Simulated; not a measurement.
## HfO2: what 4 defects on O sites do to their neighbours

Host: HfO2 (baddeleyite type, P2_1/c), a cell from the COD. Each run holds one defect in a supercell and relaxes the ions at the host's lattice; DFT with the program (plane waves and PAW, scalar-relativistic, PBE). Charged cells have a uniform background.

```
 defect  cell charge  atoms in the cell  neighbours in the host (Å)  after relaxing (Å)  change (%)  gap on the mesh (eV)
vacancy            0                 47           4 Hf at 2.14–2.25                   ?           ?                     ?
vacancy           +2                 47           4 Hf at 2.14–2.25           2.34–2.42        +8.0                   3.3
N for O           -1                 48           4 Hf at 2.14–2.25           2.10–2.17        -2.8                   3.8
F for O           +1                 48           4 Hf at 2.14–2.25           2.22–2.44        +5.4                   4.1
```

(1) Estimate the withheld values for vacancy (0).

Answers

(1) after relaxing (Å): 2.12–2.23; change (%): -0.8; gap on the mesh (eV): 1.7. The neighbours move outwards for vacancy (+2) and F for O (+1). They move inwards for vacancy (0) and N for O (-1). The widest shell is that of vacancy (+2) (+8.0 %), the tightest that of N for O (-1) (-2.8 %). For vacancy the cell charge alone (+0 or +2) moves the mean distance from 2.18 to 2.37 Å.

The perfect cells hold 48 atoms, so the defects feel their images. The calculated pressure of the neutral cells reaches 4 GPa. The atoms started on their sites, so minima off the site may be missed. Runs in which the defect rebuilt its surroundings (a neighbour moved by more than 0.75 Å, or the shell split) are left out, so the table shows the tamer cases.

Timing: 4 timed runs behind this (inputs of 47 to 48 atoms) took 4.6 to 38 min of wall time each, on 4 threads of various AMD EPYC, Arm Neoverse and Intel Xeon processors. Launch command: `dft run input.yaml --threads 4 --pin off --max-ram 8192MiB --backend cpu --events-out ev --progress --plain --runs-dir out`. The machines were shared, and the program was a development build.
